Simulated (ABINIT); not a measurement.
Crystal: BaFeO3.

```
CELL_PARAMETERS angstrom
4.02000 0.00000 0.00000
0.00000 4.02000 0.00000
0.00000 0.00000 4.02000
ATOMIC_POSITIONS crystal
Ba 0.00000 0.00000 0.00000
Fe 0.50000 0.50000 0.50000
O 0.50000 0.00000 0.50000
O 0.00000 0.50000 0.50000
O 0.50000 0.50000 0.00000
```

Base run:

| Item | Value |
| --- | --- |
| Program | ABINIT 10.8.3 (patched build) |
| Functional | PBEsol |
| Potentials or basis | JTH PAW PBE v2.0 |
| Cutoff | 707 eV |
| k mesh | 7 × 7 × 7 |
| Occupations | fermi-dirac, width 0.05 eV |
| Spin | collinear spin, ferromagnetic start |
| Starting moments | [0.0, 3.0, 0.0, 0.0, 0.0] μB |

Its results: band gap on the k mesh none (metal or under the smearing width); pressure -11.5 GPa; net moment 3.86 μB per cell; site moments Ba +0.01; Fe +3.16; O +0.16 μB.

The run is repeated on the same cell with these changes: k mesh from 7 × 7 × 7 to 5 × 5 × 5. What comes out?

Band gap on the k mesh none (metal or under the smearing width); pressure -11.8 GPa; net moment 3.76 μB per cell; site moments Ba +0.01; Fe +3.10; O +0.15 μB.

Caveats: this set's barium file shifts pressures by 1.5 GPa and gaps by 0.1 eV against other sets; the PAW data sets were made with another functional, which shifts forces and pressure a little; a cell with one magnetic atom can't hold antiferromagnetic order, which such compounds often take; semilocal functionals often make such compounds metallic where correlation or magnetic order opens a gap, which also shifts bond lengths; spin-orbit coupling is left out, which moves the levels of the heavy elements (some runs).

Wall time of the runs with 5 atoms in the input: PBEsol single point, 7.1 min; PBEsol band structure, 7.7 min. They ran on one thread of Intel Xeon Platinum 8259CL (Skylake/Cascade Lake). Launch command: `abinit run.abi > log 2>&1`. The times give a sense of scale, and aren't a controlled comparison. The hosts were shared with other jobs.
